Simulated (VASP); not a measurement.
# FeBiO3 (R3c) in VASP: relaxation of cell and atoms with PBE

Aim: the relaxation of cell and atoms of FeBiO3 with PBE.

Everything below comes from runs of VASP 6.6.1. Logs are shortened: lines on timing, memory, paths and dates and some standing lists are left out, and cuts for length are marked.

## (1) The structure

Symmetry: R3c, No. 161, trigonal system. The conventional cell has a = 5.588 Å, b = 5.588 Å, c = 13.867 Å, α = 90.00°, β = 90.00°, γ = 120.00°. Around Bi (site symmetry 3) lie 6 O at 2.31 to 2.52 Å. Around Fe (site symmetry 3) lie 6 O at 1.94 to 2.12 Å. O (site symmetry 1) has 2 Fe at 1.94 to 2.12 Å as nearest neighbours.

## (2) Relaxation of cell and atoms, PBE, collinear spin, ferromagnetic start

INCAR reads:

```
PREC     = Accurate       # precision mode
ENCUT    = 600            # plane-wave cutoff, eV
EDIFF    = 1E-6           # SCF threshold, eV
ISMEAR   = -1             # smearing method
SIGMA    = 0.05           # smearing width, eV
LREAL    = False          # projectors in reciprocal space
LASPH    = True           # aspherical terms in the spheres
NELM     = 150            # most SCF steps
ALGO     = Normal         # electronic algorithm
ISIF     = 3              # what is computed and relaxed
LWAVE    = False          # write WAVECAR
LCHARG   = False          # write CHGCAR
ISPIN    = 2              # spin polarisation
MAGMOM   = 0 0 3 3 0 0 0 0 0 0 # initial moments
LORBIT   = 11             # projections on sites
LMAXMIX  = 4              # l up to which the mixer works
GGA      = PE             # functional
IBRION   = 2              # ionic algorithm
NSW      = 40             # ionic steps
EDIFFG   = -0.01          # ionic threshold
```

KPOINTS reads:

```
Automatic mesh
0
Gamma
  5 5 5
```

POSCAR reads:

```
FeBiO3
1.0
    2.7938000000      1.6130011821      4.6223333333
   -2.7938000000      1.6130011821      4.6223333333
    0.0000000000     -3.2260023641      4.6223333333
Bi Fe O
2 2 6
Direct
    0.5000000000      0.5000000000      0.5000000000
    0.0000000000      0.0000000000      0.0000000000
    0.2788000000      0.2788000000      0.2788000000
    0.7788000000      0.7788000000      0.7788000000
    0.5577000000      0.1027000000      0.9767000000
    0.1027000000      0.9767000000      0.5577000000
    0.9767000000      0.5577000000      0.1027000000
    0.0577000000      0.4767000000      0.6027000000
    0.6027000000      0.0577000000      0.4767000000
    0.4767000000      0.6027000000      0.0577000000
```

Potentials or basis: VASP PAW PBE potentials, release 64 (Bi_d, Fe, O).

Run with:

```
> cat potpaw_PBE.64/Bi_d/POTCAR potpaw_PBE.64/Fe/POTCAR potpaw_PBE.64/O/POTCAR > POTCAR
> mpirun -np 1 vasp_std > vasp.out
```

OUTCAR:

```text
PREC = Accurate
   ENCUT = 600
   EDIFF = 1E-6
   ISMEAR = -1
   LREAL = False
   LASPH = True
   NELM = 150
   ISIF = 3
   ISPIN = 2
   LORBIT = 11
   GGA = PE
   IBRION = 2
   NSW = 40
   EDIFFG = -0.01

 ion  position               nearest neighbor table
   1  0.500  0.500  0.500-  10 2.31   9 2.31   8 2.31   6 2.52   5 2.52   7 2.52   3 3.07   4 3.31
                             4 3.31   4 3.31
   2  0.000  0.000  0.000-   6 2.31   5 2.31   7 2.31  10 2.52   9 2.52   8 2.52   4 3.07   3 3.31
                             3 3.31   3 3.31
   3  0.279  0.279  0.279-   5 1.94   7 1.94   6 1.94   8 2.12   9 2.12  10 2.12   1 3.07   2 3.31
                             2 3.31   2 3.31
   4  0.779  0.779  0.779-   9 1.94   8 1.94  10 1.94   7 2.12   5 2.12   6 2.12   2 3.07   1 3.31
                             1 3.31   1 3.31
   5  0.558  0.103  0.977-   3 1.94   4 2.12   2 2.31   1 2.52
   6  0.103  0.977  0.558-   3 1.94   4 2.12   2 2.31   1 2.52
   7  0.977  0.558  0.103-   3 1.94   4 2.12   2 2.31   1 2.52
   8  0.058  0.477  0.603-   4 1.94   3 2.12   1 2.31   2 2.52
   9  0.603  0.058  0.477-   4 1.94   3 2.12   1 2.31   2 2.52
  10  0.477  0.603  0.058-   4 1.94   3 2.12   1 2.31   2 2.52

  LATTYP: Found a trigonal (rhomboedric) cell.
 ALAT       =     5.6367594146
 COS(alpha) =     0.5086831894

  Lattice vectors:

 A1 = (   2.7938000000,   1.6130011821,   4.6223333333)
 A2 = (  -2.7938000000,   1.6130011821,   4.6223333333)
 A3 = (   0.0000000000,  -3.2260023641,   4.6223333333)

Analysis of symmetry for initial positions (statically):
=====================================================================
 Subroutine PRICEL returns:
 Original cell was already a primitive cell.

 Routine SETGRP: Setting up the symmetry group for a
 trigonal (rhombohedral) supercell.

 Subroutine GETGRP returns: Found  6 space group operations
 (whereof  3 operations were pure point group operations)
 out of a pool of 12 trial point group operations.

The static configuration has the point symmetry C_3 .
 The point group associated with its full space group is C_3v.

Analysis of symmetry for dynamics (positions and initial velocities):
=====================================================================
 Subroutine PRICEL returns:
 Original cell was already a primitive cell.

 Routine SETGRP: Setting up the symmetry group for a
 trigonal (rhombohedral) supercell.

 Subroutine GETGRP returns: Found  6 space group operations
 (whereof  3 operations were pure point group operations)
 out of a pool of 12 trial point group operations.

The dynamic configuration has the point symmetry C_3 .
 The point group associated with its full space group is C_3v.

Analysis of structural, dynamic, and magnetic symmetry:
=====================================================================
 Subroutine PRICEL returns:
 Original cell was already a primitive cell.

 Routine SETGRP: Setting up the symmetry group for a
 trigonal (rhombohedral) supercell.

 Subroutine GETGRP returns: Found  6 space group operations
 (whereof  3 operations were pure point group operations)
 out of a pool of 12 trial point group operations.

The overall configuration has the point symmetry C_3 .
 The point group associated with its full space group is C_3v.

 Subroutine INISYM returns: Found  6 space group operations
 (whereof  3 operations are pure point group operations),
 and found     1 'primitive' translations

----------------------------------------------------------------------------------------

                                     Primitive cell

  volume of cell :     124.9806

  direct lattice vectors                    reciprocal lattice vectors
     2.793800000  1.613001182  4.622333333     0.178967714  0.103327058  0.072113651
    -2.793800000  1.613001182  4.622333333    -0.178967714  0.103327058  0.072113651
     0.000000000 -3.226002364  4.622333333     0.000000000 -0.206654116  0.072113651

  length of vectors
     5.636759415  5.636759415  5.636759415     0.218875084  0.218875084  0.218875084

  position of ions in fractional coordinates (direct lattice)
     0.500000000  0.500000000  0.500000000
     0.000000000  0.000000000  0.000000000
     0.278800000  0.278800000  0.278800000
     0.778800000  0.778800000  0.778800000
     0.557700000  0.102700000  0.976700000
[... 74 lines left out ...]
 SYSTEM =  unknown system
   PREC   = accura    normal or accurate (medium, high low for compatibility)
   ISTART =      0    job   : 0-new  1-cont  2-samecut
   ICHARG =      2    charge: 1-file 2-atom 10-const
   ISPIN  =      2    spin polarized calculation?
   LNONCOLLINEAR =      F non collinear calculations
   LSORBIT =      F    spin-orbit coupling
   LASPH  =      T    aspherical Exc in radial PAW
   ENCUT  =  600.0 eV  44.10 Ry    6.64 a.u.  11.26 11.26 11.26*2*pi/ulx,y,z
   NELM   =    150;   NELMIN=  2; NELMDL= -5     # of ELM steps
   EDIFF  = 0.1E-05   stopping-criterion for ELM
   LREAL  =      F    real-space projection
   EDIFFG = -.1E-01   stopping-criterion for IOM
   NSW    =     40    number of steps for IOM
   IBRION =      2    ionic relax: 0-MD 1-quasi-New 2-CG
   NFREE  =      1    steps in history (QN), initial steepest desc. (CG)
   ISIF   =      3    stress and relaxation
   ISYM   =      2    0-nonsym 1-usesym 2-fastsym
   POTIM  = 0.5000    time-step for ionic-motion
   TEBEG  =    0.0;   TEEND  =   0.0 temperature during run
   PSTRESS=    0.0 pullay stress
   NELECT =      82.0000    total number of electrons
   NUPDOWN=      -1.0000    fix difference up-down
   EMIN   =  10.00;   EMAX   =-10.00  energy-range for DOS
   EFERMI =   0.00;   METHOD = LEGACY
   ISMEAR =    -1;   SIGMA  =   0.05  broadening in eV -4-tet -1-fermi 0-gaus
   EFERMI_NEDOS =   21; number of points for ismear=-14 and -15
   IALGO  =     38    algorithm
   IMIX   =      4    mixing-type and parameters
     AMIX     =   0.40;   BMIX     =  1.00
     AMIX_MAG =   1.60;   BMIX_MAG =  1.00
  volume/ion in A,a.u.               =      12.50        84.34
  Fermi-wavevector in a.u.,A,eV,Ry     =   1.422543  2.688216 27.533123  2.023627
  Thomas-Fermi vector in A             =   2.543235
   LORBIT       =     11    0 simple, 1 ext, 2 COOP (PROOUT), +10 PAW based schemes
   GGA     = PE    functional components
   LHFCALC =     F    Hartree Fock is set to
   AEXX    =    0.0000 exact exchange contribution
   IVDW    =     0    specifies the selected vdW correction
   LEPSILON=     F    determine dielectric tensor
   LRPA    =     F    only Hartree local field effects (RPA)
 conjugate gradient relaxation of ions
 spin polarized calculation
  energy-cutoff  :      600.00
  volume of cell :      124.98
 maximum number of plane-waves:      4188
 NGX is ok and might be reduce to    48
   NGX = 23   NGY = 23   NGZ = 23

--------------------------------------- Ionic step        1  -------------------------------------------

 number of electron      81.9999997 magnetization       8.2432727

 Free energy of the ion-electron system (eV)
  ---------------------------------------------------
  ext. energy  EPLUGINS =         0.00000000
  ---------------------------------------------------
  free energy    TOTEN  =       -65.57368339 eV

  energy without entropy =      -65.52137921  energy(sigma->0) =      -65.54753130

------------------------ aborting loop because EDIFF is reached ----------------------------------------

  FORCE on cell =-STRESS in cart. coord.  units (eV):
  Direction    XX          YY          ZZ          XY          YZ          ZX
  --------------------------------------------------------------------------------------
  -------------------------------------------------------------------------------------
  Total        1.0291322      1.0291322      1.7895926      0.0000000      0.0000000      0.0000000
  in kB       13.1928689     13.1928689     22.9415237      0.0000000      0.0000000      0.0000000
  external PRESSURE =      16.4424205 kB  Pullay stress =       0.0000000 kB
[... 113 lines left out ...]
  FREE ENERGIE OF THE ION-ELECTRON SYSTEM (eV)
  ---------------------------------------------------
  free  energy   TOTEN  =       -65.6033550656 eV

  energy  without entropy=      -65.5543973739  energy(sigma->0) =      -65.57887622

[... ionic steps 4 to 10 ...]

--------------------------------------- Ionic step       11  -------------------------------------------

 number of electron      82.0000002 magnetization       8.1757542

------------------------ aborting loop because EDIFF is reached ----------------------------------------
[... 83 lines left out ...]
--------------------------------------- Ionic step       13  -------------------------------------------

 number of electron      82.0000002 magnetization       8.1808381

 Free energy of the ion-electron system (eV)
  ---------------------------------------------------
  ext. energy  EPLUGINS =         0.00000000
  ---------------------------------------------------
  free energy    TOTEN  =       -65.62609626 eV

  energy without entropy =      -65.57595012  energy(sigma->0) =      -65.60102319

 E-fermi :   6.6737     XC(G=0): -11.3329

 val. band max:        6.6652814683   @ k =   0.4000   0.2000   0.2000
 cond. band min:       6.6770563880   @ k =  -0.4000   0.2000   0.0000
 fundamental gap:      0.0117749198
 Fermi energy:         6.6736646271

 spin component 1

 k-point     1 :       0.0000    0.0000    0.0000
  band No.  band energies     occupation
      1     -16.8134      1.00000
      2     -16.8134      1.00000
      3     -16.7503      1.00000
      4     -16.7423      1.00000
      5     -16.7423      1.00000
      6     -16.6891      1.00000
[... 1034 lines left out ...]
     51      10.8570      0.00000
     52      11.2207      0.00000
 Fermi energy:         6.6736646271

 spin component 2

 k-point     1 :       0.0000    0.0000    0.0000
  band No.  band energies     occupation
      1     -16.7980      1.00000
      2     -16.7980      1.00000
      3     -16.7389      1.00000
      4     -16.7306      1.00000
      5     -16.7306      1.00000
      6     -16.6805      1.00000
[... 1071 lines left out ...]
  FREE ENERGIE OF THE ION-ELECTRON SYSTEM (eV)
  ---------------------------------------------------
  free  energy   TOTEN  =       -65.6260962565 eV

  energy  without entropy=      -65.5759501200  energy(sigma->0) =      -65.60102319

 reached required accuracy - stopping structural energy minimisation

 total charge

# of ion       s       p       d       tot
------------------------------------------
    1        1.656   0.824  10.014  12.494
    2        1.656   0.824  10.014  12.494
    3        0.360   0.514   5.956   6.831
    4        0.360   0.514   5.956   6.831
    5        1.572   3.398   0.000   4.970
    6        1.572   3.398   0.000   4.970
    7        1.572   3.398   0.000   4.970
    8        1.572   3.398   0.000   4.970
    9        1.572   3.398   0.000   4.970
   10        1.572   3.398   0.000   4.970
--------------------------------------------------
tot         13.464  23.062  31.941  68.466

 magnetization (x)

# of ion       s       p       d       tot
------------------------------------------
    1        0.007   0.020   0.001   0.029
    2        0.007   0.020   0.001   0.029
    3        0.024   0.032   3.426   3.483
    4        0.024   0.032   3.426   3.483
    5        0.013   0.130   0.000   0.143
    6        0.013   0.130   0.000   0.143
    7        0.013   0.130   0.000   0.143
    8        0.013   0.130   0.000   0.143
    9        0.013   0.130   0.000   0.143
   10        0.013   0.130   0.000   0.143
--------------------------------------------------
tot          0.142   0.885   6.856   7.882
```

It took 1.7 h on 1 thread of AMD EPYC 7R43 (Zen 3), shared host; peak memory 0.52 GiB.

Results:

* Free energy: -65.6261 eV
* Relaxed volume: 12.51 Å³/atom
* Relaxed cell: a = 5.648 Å, b = 5.648 Å, c = 5.648 Å, α = 59.23°, β = 59.23°, γ = 59.23°
* Space group after relaxing (to 0.05 Å): R3c (No. 161)
* Energy gained by relaxing: 5.2 meV/atom
* Ionic steps: 13
* Pressure after relaxing: 0.0 GPa
* Largest force after relaxing: 0.003 eV/Å
* Band gap on the k mesh: none (metal or under the smearing width)
* Net moment: 8.18 μB per cell
* Site moments: Bi +0.03; Fe +3.48; O +0.14 μB
* Valence electrons inside the program's atomic spheres: Bi 12.49; Fe 6.83; O 4.97

Forces on the atoms (eV/Å):
```
Bi   0.000  0.000  0.002
Bi   0.000  0.000  0.002
Fe   0.000  0.000 -0.002
Fe   0.000  0.000 -0.002
O   -0.003  0.000  0.000
O    0.002  0.003  0.000
O    0.001 -0.003  0.000
O   -0.001 -0.003  0.000
O    0.003  0.000  0.000
O   -0.002  0.003  0.000
```

The path:
```
step  energy change (eV)  largest force (eV/Å)  pressure (GPa)  volume (Å³)
   1              0.0000                0.4537            1.64       124.98
   2             -0.0288                0.1483           -1.62       127.31
   3             -0.0297                0.1878           -1.19       126.97
   4             -0.0424                0.0930           -0.18       126.01
   5             -0.0429                0.1081            0.08       125.78
   6             -0.0464                0.0754            0.02       125.69
   7             -0.0490                0.0400           -0.12       125.51
   8             -0.0503                0.0397            0.13       125.25
   9             -0.0506                0.0621            0.38       124.99
  10             -0.0512                0.0472            0.22       125.08
  11             -0.0517                0.0425           -0.08       125.24
  12             -0.0521                0.0288           -0.05       125.21
  13             -0.0524                0.0031            0.00       125.14
```

Final structure:
```
Bi Fe O
1.0
     2.79078    1.61126    4.63810
    -2.79078    1.61126    4.63810
     0.00000   -3.22252    4.63810
Bi Fe O
2 2 6
Direct
  0.50191 0.50191 0.50191
  0.00191 0.00191 0.00191
  0.28176 0.28176 0.28176
  0.78176 0.78176 0.78176
  0.55764 0.10728 0.96731
  0.10728 0.96731 0.55764
  0.96731 0.55764 0.10728
  0.05764 0.46731 0.60728
  0.60728 0.05764 0.46731
  0.46731 0.60728 0.05764
```

Caveat: spin-orbit coupling is left out, which moves the levels of the heavy elements; semilocal functionals often make such compounds metallic where correlation or magnetic order opens a gap, which also shifts bond lengths; only a ferromagnetic start was run, and an antiferromagnetic order may lie lower in energy. With open d or f shells a metallic result of PBE can be an artefact of self-interaction; +U or a hybrid may open a gap.
